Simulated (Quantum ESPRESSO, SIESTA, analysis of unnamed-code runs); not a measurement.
## BAs (F-43m):V_B, a ladder of methods on one cell (SIESTA)

Question: at which Fermi levels does V_B in BAs (F-43m) change its charge, and how much of the answer depends on the basis? The model is a cell of 54 host atoms with 1 B taken out.

Calculated with SIESTA 5.4.2; SIESTA numerical-orbital DFT, PBEsol, DZP basis, PseudoDojo 0.4.1 potentials converted to PSML; charged supercells in a uniform background, point-charge correction with alignment at far sites.

The experiments to compare with:

“Basic Physical Properties of Cubic Boron Arsenide” (2019, arxiv:1911.11281) reports for BAs, zinc blende, by UV-visible absorption (single crystal grown by chemical vapor transport, 300 K): band gap (indirect optical gap from absorption edge) 1.82 eV [room-temperature optical absorption edge, not a zero-temperature fundamental gap].

Most raw output is cut from this account.

## (1) Set-up

The cell holds 53 atoms: 26 B and 27 As. Cell: a = 10.225 Å, b = 10.225 Å, c = 10.225 Å, α = 59.9°, β = 59.9°, γ = 59.9°. It derives from BAs (space group F-43m). Nearest the centre at fractional (0.333, 0.667, 0.667): As34 at 2.09 Å, As18 at 2.09 Å, As30 at 2.09 Å, As35 at 2.09 Å, B5 at 3.41 Å, B50 at 3.41 Å, B21 at 3.41 Å, B13 at 3.41 Å.

Structure file:

```xyz
53
Lattice="0.0066 7.2299 7.2299 7.2299 0.0066 7.2299 7.2299 7.2299 0.0066" Properties=species:S:1:pos:R:3 pbc="T T T"
B     0.0003    0.0003    0.0003
As    1.2053    1.2053    1.2053
B     2.4102    2.4102    0.0025
As    3.6153    3.6153    1.2075
B     4.8202    4.8202    0.0047
As    6.0253    6.0253    1.2098
B     2.4102    0.0025    2.4102
As    3.6153    1.2075    3.6153
B     4.8202    2.4124    2.4124
As    6.0253    3.6175    3.6175
B     7.2301    4.8224    2.4146
As    8.4352    6.0275    3.6197
B     4.8202    0.0047    4.8202
As    6.0253    1.2098    6.0253
B     7.2301    2.4146    4.8224
As    8.4352    3.6197    6.0275
B     9.6401    4.8246    4.8246
As   10.8452    6.0297    6.0297
B     0.0025    2.4102    2.4102
As    1.2075    3.6153    3.6153
B     2.4124    4.8202    2.4124
As    3.6175    6.0253    3.6175
B     4.8224    7.2301    2.4146
As    6.0275    8.4352    3.6197
B     2.4124    2.4124    4.8202
As    3.6175    3.6175    6.0253
B     4.8224    4.8224    4.8224
As    6.0275    6.0275    6.0275
B     7.2324    7.2324    4.8246
As    8.4374    8.4374    6.0297
B     4.8224    2.4146    7.2301
As    6.0275    3.6197    8.4352
B     7.2324    4.8246    7.2324
As    8.4374    6.0297    8.4374
As   10.8474    8.4396    8.4396
B     0.0047    4.8202    4.8202
As    1.2098    6.0253    6.0253
B     2.4146    7.2301    4.8224
As    3.6197    8.4352    6.0275
B     4.8246    9.6401    4.8246
As    6.0297   10.8452    6.0297
B     2.4146    4.8224    7.2301
As    3.6197    6.0275    8.4352
B     4.8246    7.2324    7.2324
As    6.0297    8.4374    8.4374
B     7.2346    9.6423    7.2346
As    8.4396   10.8474    8.4396
B     4.8246    4.8246    9.6401
As    6.0297    6.0297   10.8452
B     7.2346    7.2346    9.6423
As    8.4396    8.4396   10.8474
B     9.6445    9.6445    9.6445
As   10.8496   10.8496   10.8496
```

The host's dielectric constants go in as inputs: 10.03 for the electrons alone, 10.13 with the ions, from a response run on this crystal (DFPT, PBEsol, Quantum ESPRESSO) at that run's own cell.

The cell's shortest repeat is 10.2 Å.

The primitive cell was relaxed at this level beforehand, to 27.96 Å³.

The defect-free supercell was relaxed beforehand, from displaced atoms: they ended at most 0.01 Å from the sites they started about, so the symmetric structure holds.

## (2) Band edges

Levels are counted from the valence top, which comes from the unit cell, dense mesh; the energy of the host comes from the defect-free supercell at the defects' own k-points, so that the host's part of the sampling error cancels.

File host.fdf:

```
SystemName                      BAs
SystemLabel                     host
NumberOfSpecies                 2
NumberOfAtoms                   2
%block ChemicalSpeciesLabel
  1    5 B
  2   33 As
%endblock ChemicalSpeciesLabel
LatticeConstant                 1.0 Ang
%block LatticeVectors
     0.002214000     2.409960000     2.409960000
     2.409960000     0.002214000     2.409960000
     2.409960000     2.409960000     0.002214000
%endblock LatticeVectors
AtomicCoordinatesFormat         Fractional
%block AtomicCoordinatesAndAtomicSpecies
     0.000053296     0.000053296     0.000053296  1
     0.249958214     0.249958214     0.249958214  2
%endblock AtomicCoordinatesAndAtomicSpecies
%block kgrid.MonkhorstPack
   12   0   0  0.00
    0  12   0  0.00
    0   0  12  0.00
%endblock kgrid.MonkhorstPack
XC.Functional                   GGA
XC.Authors                      PBEsol
PAO.BasisSize                   DZP
PAO.EnergyShift                 0.005 Ry
Mesh.Cutoff                     300 Ry
OccupationFunction              FD
ElectronicTemperature           0.01 eV
MaxSCFIterations                150
SCF.MustConverge                true
SCF.Mixer.Method                Pulay
SCF.Mixer.Weight                0.2
SCF.Mixer.History               10
SCF.DM.Tolerance                1.0e-4
SCF.H.Tolerance                 1.0e-3 eV
WriteForces                     true
Charge.Mulliken                 end
```

The run is started by

```
OMP_NUM_THREADS=1 siesta host.fdf > host.out
```

Run time: 24 s. Hardware: 1 MPI rank of Arm Neoverse V2, shared host; peak memory 0.19 GiB.

The gap at this level is 1.38 eV.

Test of the sampling: at one point at (¼, ¼, ¼) the host's energy lies 151 meV an atom above its value on the primitive cell's dense mesh, too far, so all defect runs take a 2×2×2 mesh.

## (3) Relaxing each charge state

Each state starts from the atoms near the defect displaced at random, so that no symmetry of the ideal site is imposed. An odd electron count needs spin polarisation, and the total moment is held fixed to keep the state apart from its neighbours in spin. Charge −1 is shown in full.

File defect.fdf:

```
SystemName                      B26As27
SystemLabel                     defect
NumberOfSpecies                 2
NumberOfAtoms                   53
%block ChemicalSpeciesLabel
  1    5 B
  2   33 As
%endblock ChemicalSpeciesLabel
LatticeConstant                 1.0 Ang
%block LatticeVectors
     0.006642000     7.229880000     7.229880000
     7.229880000     0.006642000     7.229880000
     7.229880000     7.229880000     0.006642000
%endblock LatticeVectors
AtomicCoordinatesFormat         Fractional
%block AtomicCoordinatesAndAtomicSpecies
     0.000017765     0.000017765     0.000017765  1
     0.083319404     0.083319404     0.083319404  2
     0.000017765     0.000017765     0.333351099  1
     0.079267300     0.082977799     0.415562024  2
    -0.002027042    -0.000341574     0.672396213  1
     0.081081540     0.088552571     0.750831626  2
     0.000017765     0.333351099     0.000017765  1
     0.087776205     0.412226589     0.085359000  2
     0.000017765     0.333351099     0.333351099  1
     0.083319404     0.416652738     0.416652738  2
     0.000017765     0.333351099     0.666684432  1
     0.085634355     0.420799470     0.748238918  2
    -0.004300394     0.671753630    -0.001639783  1
     0.082404460     0.744708297     0.086503180  2
     0.000017765     0.666684432     0.333351099  1
     0.087536516     0.750101945     0.417697494  2
     0.002114645     0.666532706     0.670266596  1
     0.085221855     0.747872526     0.745634589  2
     0.333351099     0.000017765     0.000017765  1
     0.416652738     0.083319404     0.083319404  2
     0.337713845    -0.001302247     0.335178098  1
     0.420050024     0.078881055     0.420011696  2
     0.328768176     0.003716765     0.669658487  1
     0.416652738     0.083319404     0.749986071  2
     0.335902361     0.334982862     0.001790481  1
     0.417005485     0.413903381     0.088837685  2
     0.333351099     0.333351099     0.333351099  1
     0.411456371     0.421195976     0.417150907  2
     0.333485391     0.338359590     0.661923537  1
     0.419380380     0.411702287     0.748504449  2
     0.332401167     0.672365344    -0.001024994  1
     0.416652738     0.749986071     0.083319404  2
     0.336748807     0.661586990     0.336314819  1
     0.414451244     0.751648657     0.412445774  2
     0.413086875     0.750943859     0.755217984  2
     0.666684432     0.000017765     0.000017765  1
     0.749986071     0.083319404     0.083319404  2
     0.666684432     0.000017765     0.333351099  1
     0.749986071     0.083319404     0.416652738  2
     0.666684432     0.000017765     0.666684432  1
     0.749986071     0.083319404     0.749986071  2
     0.666684432     0.333351099     0.000017765  1
     0.749986071     0.416652738     0.083319404  2
     0.666684432     0.333351099     0.333351099  1
     0.750786177     0.412951403     0.414278143  2
     0.662212364     0.336222354     0.664456904  1
     0.753102133     0.414412617     0.753593463  2
     0.666684432     0.666684432     0.000017765  1
     0.749986071     0.749986071     0.083319404  2
     0.668434366     0.668190883     0.336032897  1
     0.753834441     0.752668987     0.411875910  2
     0.666129447     0.664196631     0.672493069  1
     0.749986071     0.749986071     0.749986071  2
%endblock AtomicCoordinatesAndAtomicSpecies
%block kgrid.MonkhorstPack
    2   0   0  0.50
    0   2   0  0.50
    0   0   2  0.50
%endblock kgrid.MonkhorstPack
XC.Functional                   GGA
XC.Authors                      PBEsol
PAO.BasisSize                   DZP
PAO.EnergyShift                 0.005 Ry
Mesh.Cutoff                     300 Ry
NetCharge                       -1.0
Spin                            polarized
%block DM.InitSpin
    18   0.400
    30   0.400
    34   0.400
    35   0.400
    46   0.400
%endblock DM.InitSpin
Spin.Fix                        true
Spin.Total                      2.0
OccupationFunction              FD
ElectronicTemperature           0.01 eV
MaxSCFIterations                150
SCF.MustConverge                true
SCF.Mixer.Method                Pulay
SCF.Mixer.Weight                0.1
SCF.Mixer.History               10
SCF.DM.Tolerance                3.0e-4
SCF.H.Tolerance                 3.0e-3 eV
WriteForces                     true
Charge.Mulliken                 end
SaveRho                         true
SaveElectrostaticPotential      true
Charge.Hirshfeld                end
Charge.Voronoi                  end
MD.TypeOfRun                    Broyden
MD.Steps                        90
MD.MaxForceTol                  0.04 eV/Ang
MD.MaxDispl                     0.15 Ang
WriteCoorStep                   true
AtomCoorFormatOut               Fractional
```

The run is started by

```
OMP_NUM_THREADS=1 siesta defect.fdf > defect.out
```

It took 36 min on 1 MPI rank; peak memory 1.2 GiB.

The steps and moves of this run count from the displaced start.

Step by step:

```
step  energy less that of the first step (eV)  largest force (eV/Å)
   0                                   0.0000                1.5455
   1                                  -0.5154                0.8290
   2                                  -0.7061                0.4691
   3                                  -0.7499                0.2953
   4                                  -0.7731                0.1182
   5                                  -0.7783                0.0442
```

The atoms that moved most (Å):

```
atom      dx      dy      dz  length
As30   0.081  -0.038   0.054   0.105
As34   0.052   0.086  -0.026   0.104
As18   0.016   0.058   0.044   0.074
As35  -0.061  -0.035  -0.011   0.071
As51   0.020   0.015  -0.056   0.062
 As4   0.013   0.050   0.031   0.061
 B23  -0.049   0.031  -0.007   0.058
As47  -0.003  -0.057  -0.007   0.058
```

Neighbours of the ideal centre at the end:

```
atom  distance (Å)
As18         2.020
As34         2.027
As30         2.027
As35         2.047
 B21         3.382
 B17         3.383
 B29         3.385
 B13         3.387
 B33         3.388
 B25         3.388
  B5         3.390
 B46         3.390
 B50         3.392
 B52         3.394
 B23         3.398
 B31         3.401
```

Energies on the run's own zero. States near gap, by row:

```
spin  k  band  energy (eV)  filled by count
  up  0   239       -5.364                1
  up  0   240       -5.362                1
  up  0   241       -4.942                1
  up  0   242       -4.279                1
  up  0   243       -4.273                1
  up  0   244       -2.986                0
  up  0   245       -2.985                0
  up  0   246       -2.957                0
  up  0   247       -2.778                0
  up  1   239       -5.975                1
  up  1   240       -5.575                1
  up  1   241       -5.492                1
  up  1   242       -4.687                1
  up  1   243       -4.495                1
  up  1   244       -2.981                0
  up  1   245       -2.324                0
  up  1   246       -2.263                0
  up  1   247       -2.165                0
down  0   237       -5.978                1
down  0   238       -5.976                1
down  0   239       -5.295                1
down  0   240       -5.293                1
down  0   241       -4.663                1
down  0   242       -4.019                0
down  0   243       -4.011                0
down  0   244       -2.959                0
down  0   245       -2.957                0
down  1   237       -6.138                1
down  1   238       -6.002                1
down  1   239       -5.865                1
down  1   240       -5.526                1
down  1   241       -5.269                1
down  1   242       -4.408                0
down  1   243       -4.218                0
down  1   244       -2.958                0
down  1   245       -2.301                0
```

Spin density in the ac plane at fractional y = 0.667, through the centre, with atoms of B within 0.45 Å of it.

Ten even steps from '_' (-0.001 e/Å³) to '@' (0.082 e/Å³), each cell a mean:
```
::::..____________......__________________________________
..::..______________......________________________________
....____________________....______________________________
..____..::..____....::..____..____________________________
..____::++++::....::++++--____..__________________________
..____--##@@**::..::++@@%%--____....____....____....____..
::..__::**@@##--..__::**%%##--__..........................
..::____::====--..____::==++--..__..::__::....____........
__..______......________........____..__......________....
________________....::::::..______________________________
________________..::++**++--..____________________________
__________________::++@@@@##--..__________________________
____________________::++**++--..__________________________
______________________........____________________________
__________________......________..::::____________________
____________________..............::::____________________
__________________........______________::..______________
__________________......________________::::..____________
____________________......______________......____________
____________________......________________....____________
____________________....__________________________________
__________________........______________________........__
__________________..::....______________________......::::
____________________....______________________________....
```
Columns run along a (10.2 Å), rows up along c (10.2 Å). Atoms in or near the plane, at fractional coordinates: B at (0.00, 0.00), B at (0.00, 0.33), B at (0.00, 0.67), B at (0.33, 0.00), B at (0.33, 0.33), B at (0.67, 0.00), B at (0.66, 0.33), B at (0.66, 0.67).

Electrostatic potential energy in the ac plane at fractional y = 0.667, through the centre, with atoms of B within 0.45 Å of it. With pseudopotentials it is smooth inside the atoms' cores, unlike the true potential.

Values in eV, 13 rows by 16 columns, each cell a mean:
```
-40 -15  -4  -3 -10 -36 -25  -5  -3  -6 -27 -34  -8  -3  -4 -18
 -9 -11  -5  -2  -2  -7 -12  -7  -2  -2  -5 -11  -9  -4  -2  -3
-10 -28 -23  -5  -1  -6 -24 -27  -8  -4  -6 -16 -31 -15  -5  -5
-25 -15 -22  -9  -2  -2  -9 -21 -13 -17 -36 -17 -19 -17 -11 -32
-50 -16  -5  -3  -1  -1  -1  -3  -4 -10 -42 -40  -8  -5  -5 -28
-11 -10  -4  -1  -1  -3  -5  -3  -1  -2  -7 -12  -7  -3  -2  -4
-11 -24 -15  -4  -3  -7 -22 -21  -6  -3  -5 -17 -24 -10  -3  -4
-14 -22 -26 -11 -15 -17 -17 -28 -14 -12 -19 -13 -27 -20 -10 -19
-51 -13  -8  -7 -24 -56 -25  -7  -7 -14 -53 -37  -9  -8  -8 -41
-22 -12  -3  -2  -5 -18 -18  -5  -2  -3 -13 -21  -7  -3  -3  -8
-10 -17  -9  -3  -3  -7 -16 -12  -4  -2  -5 -13 -15  -6  -2  -3
-11 -28 -27  -9  -8  -9 -21 -31 -12  -8  -9 -15 -32 -19  -7  -8
-37 -13 -14  -9 -28 -46 -17 -13 -11 -17 -48 -27 -12 -12 -11 -40
```
Columns run along a (10.2 Å; values clipped at the 3rd and 97th percentile), rows up along c (10.2 Å). Atoms in or near the plane, at fractional coordinates: B at (0.00, 0.00), B at (0.00, 0.33), B at (0.00, 0.67), B at (0.33, 0.00), B at (0.33, 0.33), B at (0.67, 0.00), B at (0.66, 0.33), B at (0.66, 0.67).

The states that were run, at 2×2×2 shifted by half a step, on 1 MPI rank of Arm Neoverse V2, shared host:

```
charge  moment (μB)    outcome  structures computed  largest displacement of a host atom from its site (Å)  lowest empty less highest filled level (eV)    time
    −3            0  converged                    7                                                   0.14                                         0.88  24 min
    −1            0  converged                    8                                                   0.11                                        -0.23  31 min
    −1            2  converged                    6                                                   0.07                                        -0.14  36 min
    −2            1  converged                    7                                                   0.12                                        -0.21  45 min
    +1            0  converged                    6                                                   0.05                                         0.27  20 min
     0            1  converged                    7                                                   0.03                                        -0.22  43 min
     0            3  converged                    7                                                   0.04                                        -0.91  47 min
    +1            4  converged                    6                                                   0.03                                        -1.05  34 min
    +1            2  converged                    7                                                   0.02                                        -1.10  50 min
```

At charge −1 (moment 0 μB), −1 (moment 2 μB), −2, 0 (moment 1 μB), 0 (moment 3 μB), +1 (moment 4 μB) and +1 (moment 2 μB) filled and empty levels, counted over both spins and all k-points, touch or overlap: the last carrier shares a level or a band, or the held moment keeps an electron of one spin above an empty level of the other.

Against the host's sites the lattice moves most at charge −3 (0.14 Å); the smallest move among the states is 0.02 Å.

(Part 1 of 2 ends here.)

[Logs are printed without paths, hosts, clocks, repeated set-up lines and the standing remarks that a program may print on its own settings, such as how far it seeks lower states.]

[Hosts, paths, dates, database ids (printed as entryN), source tags and the programs' standing remarks are cut or masked in the printed files.]

[For some hosts the program warned that the k-mesh of the response run may be too coarse for force constants and the static dielectric constant; such warnings are not shown here.]

[Charge tables in the logs are Mulliken or Hirshfeld populations, whose sizes and signs can differ; where basis functions stand at a vacancy, SIESTA counts their charge against the missing atom's valence.]

[In relaxation paths of CP2K, step 0 can be the structure after the first move, since the trajectory file begins there, and the last row can be the final structure solved once more.]

[This study's Quantum ESPRESSO runs used version 7.5.]
